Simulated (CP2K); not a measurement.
## TaRu under changes of volume

One of the cells (16.185 Å³/atom); the others are scaled copies at fixed shape and fractional positions:

```
Ta Ru
1.0
     3.18700    0.00000    0.00000
     0.00000    3.18700    0.00000
     0.00000    0.00000    3.18700
Ta Ru
1 1
Direct
  0.50000 0.50000 0.50000
  0.00000 0.00000 0.00000
```

- Program: CP2K 2026.2
- Functional: LDA
- Potentials or basis: GTH_POTENTIALS Ta GTH-PADE-q13, Ru GTH-PADE-q16; TZVP-MOLOPT-PBE-GTH basis
- Density cutoff: 6123 eV
- k mesh: 8 × 8 × 8
- Occupations: fermi-dirac, width 0.0259 eV
- Spin: no spin polarisation

| volume (Å³/atom) | energy over the lowest point (meV/atom) | pressure (GPa) |
| --- | --- | --- |
| 15.214 | ? | ? |
| 15.538 | 0.00 | -2.2 |
| 15.861 | 9.40 | -7.0 |
| 16.185 | 28.34 | -11.6 |
| 16.509 | 56.30 | -16.0 |
| 16.833 | 92.73 | -20.0 |
| 17.156 | 137.07 | -23.8 |

Task: What does the run at 15.214 Å³/atom give?

Result: Energy over the lowest point 0.57 meV/atom; pressure 2.8 GPa.

Worked out: A Birch-Murnaghan fit of order 3 (a polynomial in V^(-2/3)) to the other rows has its minimum at 15.39 Å³/atom, just outside them, with B0 = V·E''(V) = 241 GPa (rough, since the energies scatter). It gives 0.59 meV/atom at 15.214 Å³/atom, against the run's 0.57, and -dE/dV = 2.9 GPa, against 2.8.

Energies are extrapolated to zero smearing.

Caveats: the basis of atomic orbitals isn't converged, which shifts pressures, moduli and gaps.

Timing: 7 timed runs behind this (LDA single point; inputs of 2 atoms) took 60 to 83 s of wall time each (median 64 s), on one thread of Arm Neoverse V2. Launch command: `OMP_NUM_THREADS=1 cp2k.psmp -i taru_eos.inp -o taru_eos.out`. The hosts were shared, so the times are rough.
